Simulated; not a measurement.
NaCa2Si3HO9: what each run costs

Cell: 32 atoms, space group P-1, a = 7.025 Å, b = 7.040 Å, c = 7.988 Å, α = 102.47°, β = 95.18°, γ = 90.52°.

All runs are DFT with the program on 4 threads of Arm Neoverse V1 (aarch64; 8 cores open to the job, memory cap 8.0 GiB, no GPU), a shared host.

Problem. Rank the runs by wall time, shortest first.
A. dielectric tensor by linear response, PBE, 420 eV, 3×3×3 k-points, fixed occupations
B. relaxation of the ions, PBE, 420 eV, 3×3×3 k-points, smearing 0.02 eV
C. core holes on 6 sites, PBE, 420 eV, 3×3×3 k-points, fixed occupations

Solution. B (83 s, 1.6 GiB), C (4.5 min, 1.6 GiB), A (6.3 min, 3.1 GiB).
